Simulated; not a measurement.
**Calculated electric field gradients for BaPbS2O8**

The cell is a Materials Project structure (computed, not necessarily an observed phase).

Space group Pmc2_1 (No. 26); a = 5.5099, b = 7.1567, c = 8.7800 Å.

```
site  Wyckoff  site symmetry       x       y       z
  Ba       2b            m..  0.5000  0.4112  0.3159
  Pb       2a            m..  0.0000  0.0839  0.6876
  S5       2b            m..  0.5000  0.0623  0.9357
  S7       2a            m..  0.0000  0.4380  0.0636
  O9       4c              1  0.7228  0.9404  0.9204
 O11       4c              1  0.2191  0.5609  0.0803
 O17       2b            m..  0.5000  0.1995  0.8081
 O19       2a            m..  0.0000  0.2965  0.1896
 O21       2b            m..  0.5000  0.1513  0.0871
 O23       2a            m..  0.0000  0.3491  0.9113
```

One atom of each set is listed.

Computed with an electronic-structure code: DFT, PBE, plane waves and PAW, scalar-relativistic, 420 eV cutoff, Γ-centred 4×3×3 k-points, Fermi–Dirac smearing 0.02 eV.

Conventions: |V_zz| ≥ |V_yy| ≥ |V_xx|, η = (V_xx − V_yy)/V_zz, C_Q = eQV_zz/h.

Ba-137: I = 3/2, Q = 236.0 mb; 33S: I = 3/2, Q = -69.40 mb; O-17: I = 5/2, Q = -25.58 mb. Quadrupole moments are those of Pyykkö's year-2017 table.

| site | atoms | first shell | V_zz (10²¹ V/m²) | η | C_Q (MHz) |
| --- | --- | --- | --- | --- | --- |
| Ba | 2 | 12 O at 2.74–3.35 Å | -5.77 | 0.91 | -32.9 |
| Pb | 2 | 12 O at 2.72–3.35 Å | -8.44 | 0.57 | – |
| S5 | 2 | 4 O at 1.47–1.51 Å | -1.05 | 0.64 | 1.76 |
| S7 | 2 | 4 O at 1.48–1.50 Å | -0.44 | 0.64 | 0.736 |
| O9 | 4 | 1 S at 1.51 Å; also 2 Pb at 2.75–2.80 Å, 1 Ba at 2.95 Å | 12.91 | 0.07 | -7.99 |
| O11 | 4 | 1 S at 1.50 Å; also 2 Ba at 2.80 Å, 1 Pb at 2.97 Å | 12.87 | 0.05 | -7.96 |
| O17 | 2 | 1 S at 1.49 Å; also 1 Ba at 2.79 Å, 2 Pb at 3.06 Å | 13.10 | 0.04 | -8.10 |
| O19 | 2 | 1 S at 1.50 Å; also 1 Pb at 2.72 Å, 2 Ba at 3.08 Å | 13.36 | 0.05 | -8.26 |
| O21 | 2 | 1 S at 1.47 Å; also 1 Ba at 2.74 Å, 2 Pb at 3.35 Å | 13.18 | 0.03 | -8.15 |
| O23 | 2 | 1 S at 1.48 Å; also 1 Pb at 2.73 Å | 13.68 | 0.00 | -8.46 |

At O9, O11, O17, O19, O21 and O23 V_zz points along its bond to S (within 3°) in each case.

Pb has no stable isotope with a ground-state quadrupole moment in the table, so no C_Q is given.

Spin–orbit coupling is left out, which by the program's warning shifts gradients at and beside heavy atoms such as Pb by some per cent, and by up to a factor of two.

The run took 72 s of wall time (72 s of CPU time) and 0.75 GiB at its peak, on 1 thread of Arm Neoverse V2 (aarch64; 8 cores open to the job, memory cap 2.5 GiB, no GPU), a shared host with a load of 0.4 a core.
